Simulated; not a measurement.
Space group Pnma (No. 62). a = 5.874 Å, b = 3.558 Å, c = 6.346 Å, α = 90.00°, β = 90.00°, γ = 90.00°
```json
{"atom": "Ge", "site": "4c", "symmetry": ".m.", "x": "0.8139", "y": "0.7500", "z": "0.5771"}
{"atom": "Pd", "site": "4c", "symmetry": ".m.", "x": "0.9966", "y": "0.7500", "z": "0.1904"}
```

Equation of state of this GePd structure (not necessarily the ground state), with shape and atoms relaxed at each volume where symmetry leaves them free. It has no gap at any of these volumes. These are results of DFT PBE, scalar-relativistic, plane waves, PAW, not measurements.

Plane waves to 420 eV, a k mesh through Γ of 6×10×6 on the computed 8-atom cell and Gaussian smearing (0.10 eV); no spin polarisation.

| V (Å³/atom) | E − E(largest V) (meV/atom) | P (GPa) |
| --- | --- | --- |
| 14.590 | 66.72 | 21.77 |
| 15.087 | 10.45 | 14.76 |
| 15.584 | -25.95 | 8.89 |
| 16.082 | -45.70 | 4.05 |
| 16.579 | -51.76 | 0.00 |
| 17.076 | -46.36 | -3.35 |
| 17.574 | -31.52 | -6.09 |
| 18.237 | 0.00 | -8.97 |

Problem. Fit a third-order Birch–Murnaghan equation to E(V).

Solution. V0 = 16.58 Å³/atom, B0 = 122 GPa, B0' = 5.3.

Cost: 8 runs of about 28 core-minutes in all, on Arm Neoverse V2 (shared hosts).